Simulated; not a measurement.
Ca$_{3}$SbN: what symmetry allows forces and stress to be

```xyz
5
Lattice="4.7396 0.0315 -0.0315 0.0315 4.7083 -0.0971 -0.0315 -0.0971 4.7083" Properties=species:S:1:pos:R:3 pbc="T T T"
Ca    0.0000    2.4775    2.4775
Ca    2.3127   -0.0054    2.2504
Ca    2.4269    2.2818   -0.0369
Sb    2.3698    2.2142    2.1827
N     0.0000   -0.0041   -0.0041
```

Level of theory: DFT PBEsol, scalar-relativistic, plane waves, PAW.

Plane waves to 420 eV, a k mesh through Γ of 8×8×8 on the computed 5-atom cell and Gaussian smearing (0.10 eV); no spin polarisation.

This distorted cell has space group C2, with 2 operations.

Q: Without a calculation: in which directions can each atom feel a force?

A: A force must be left unchanged by every operation that keeps its atom in place, so it lies in the space that those operations leave fixed. Atoms that the group maps onto each other feel forces of one size.
```json
{"atom": "Ca1", "site symmetry": "2", "operations at the site": "2", "equivalent to atom": "1", "allowed force (Cartesian)": "along (0.00, 0.71, 0.71)"}
{"atom": "Ca2", "site symmetry": "1", "operations at the site": "1", "equivalent to atom": "2", "allowed force (Cartesian)": "any direction"}
{"atom": "Ca3", "site symmetry": "1", "operations at the site": "1", "equivalent to atom": "2", "allowed force (Cartesian)": "any direction"}
{"atom": "Sb4", "site symmetry": "2", "operations at the site": "2", "equivalent to atom": "4", "allowed force (Cartesian)": "along (0.00, 0.71, 0.71)"}
{"atom": "N5", "site symmetry": "2", "operations at the site": "2", "equivalent to atom": "5", "allowed force (Cartesian)": "along (0.00, 0.71, 0.71)"}
```

That leaves 6 independent force components of 15, tied by 1 condition that the forces sum to zero, so 5 remain. A relaxation in this cell that keeps the symmetry moves the atoms in these directions alone.

Q: And the stress tensor?

A: It must be invariant under the point group, which leaves 4 independent components: yy = zz. Further linear relations between components hold in this frame.

Q: Do the computed values obey this?

A: Yes. Forces (eV/Å):
```
Ca1  0.000  1.395  1.395
Ca2 -0.349 -5.450  0.261
Ca3  0.349  0.261 -5.450
Sb4  0.000  4.104  4.104
N5   0.000 -0.310 -0.310
```

Stress (GPa, compression positive, xx yy zz yz xz xy): 36.47 48.45 48.45 -1.26 -0.76 0.76. The program imposes the same operations on density, forces and stress, so this confirms the analysis and is no independent test of the calculation.

The PBEsol single point behind this (5 atoms in its input) took 37 s (wall time) on one thread (processor not recorded). The program was a development build.
